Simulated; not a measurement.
**K2NiO2 (I4/mmm) under several functionals**

Plane-wave DFT with scalar-relativistic PAW potentials. The same structure was relaxed (cell and atoms, symmetry kept) in separate runs at each level. Spin is collinear.

Q: How do the levels PBE, PBEsol, r2SCAN compare?

A:
| level | cutoff (eV) | k mesh | V (Å³/atom) | a (Å) | c (Å) | gap (eV) | largest moment (μB) |
| --- | --- | --- | --- | --- | --- | --- | --- |
| PBEsol | 420 | 10×10×10 | 19.357 | 3.917 | 12.617 | 0.70 | 1.17 |
| r2SCAN | 500 | 10×10×10 | 19.643 | 3.926 | 12.741 | 1.59 | 1.28 |
| PBE | 420 | 10×10×10 | 20.651 | 4.016 | 12.804 | 0.89 | 1.19 |

The usual order of volumes, PBEsol < PBE, holds here (19.357, 20.651 Å³/atom). As a rule PBEsol, built on the gradient expansion of slowly varying densities, lies between LDA and PBE; PBE's stronger gradient term for exchange weakens bonds. r2SCAN lies 4.9 % under PBE in volume. Each gap belongs to its own cell, so it mixes the functional's effect with that of the volume; gaps are the least found on the k mesh or on a band path.

The state reached may not be the lowest one. The cell holds one magnetic atom, so it can only be ferromagnetic; an antiferromagnetic order may lie lower.

Wall-clock times with 5 atoms in the input: PBE cell relaxation, 1.9 min on one thread of AMD EPYC 9R45 (Zen 5); r2SCAN cell relaxation, 7.2 min on one thread of Intel Xeon Platinum 8488C (Sapphire Rapids); PBEsol cell relaxation, 8.7 min on one thread of Arm Neoverse V1. Each time covers all that its run computed. The hosts were shared, so the times are rough. The program was a development build.
